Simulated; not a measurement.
## Equation of state of Fe

```
Fe
1.0
    -1.43152    1.43152    1.43152
     1.43152   -1.43152    1.43152
     1.43152    1.43152   -1.43152
Fe
1
Direct
  0.00000 0.00000 0.00000
```

Conventional cell: a = 2.863 Å, b = 2.863 Å, c = 2.863 Å, α = 90.00°, β = 90.00°, γ = 90.00°. Around Fe (atom 1) lie 8 Fe at 2.48 Å.

Structure from Materials Project entry mp-13 (possibly hypothetical), not relaxed further.

Levels of theory: DFT, r2SCAN, all-electron LAPW, scalar-relativistic; DFT, r2SCAN, PAW with the program's default frozen-core files, scalar-relativistic.

For LAPW: a Γ-centred 16×16×16 k mesh, Fermi–Dirac smearing of 0.08 eV, basis error target 1 meV/atom, spin-polarised from start moments Fe 3 μB. PAW takes a cutoff of 500 eV at this cell (files made with PBE, cores remade for this functional). The runs share mesh, smearing and spin set-up. Plane-wave (PAW) pressures include the program's estimate of the Pulay term.

The cell above is scaled evenly, with fractional coordinates and shape held.

```tsv
V/V(cell)	V (Å³/atom)	P, LAPW (GPa)	P, PAW (GPa)	moment, LAPW (μB)	free energy over the lowest listed, PAW (meV/atom)
0.9405	11.036	?	?	?	?
0.9700	11.382	6.05	6.00	2.60	6.5
1.0000	11.734	0.21	0.13	2.63	0.0
1.0300	12.086	-4.44	-4.51	2.67	5.0
1.0600	12.438	-8.08	-8.15	2.72	19.0
```

(1) Fill in the row V/V(cell) = 0.9405.

(2) What do Birch–Murnaghan fits to the pressures give?

## Answers

(1) P, LAPW (GPa) = 13.12, P, PAW (GPa) = 13.09, moment, LAPW (μB) = 2.57, free energy over the lowest listed, PAW (meV/atom) = 26.9.

(2) LAPW: V0 = 11.75 Å³/atom, B0 = 171 GPa, B0′ = 6.5; PAW: V0 = 11.74 Å³/atom, B0 = 172 GPa, B0′ = 6.6.

Run times: 10 timed runs behind this took 5.7 to 22 s of wall time each (median 17 s), on one thread (processor not recorded). The program was a development build.
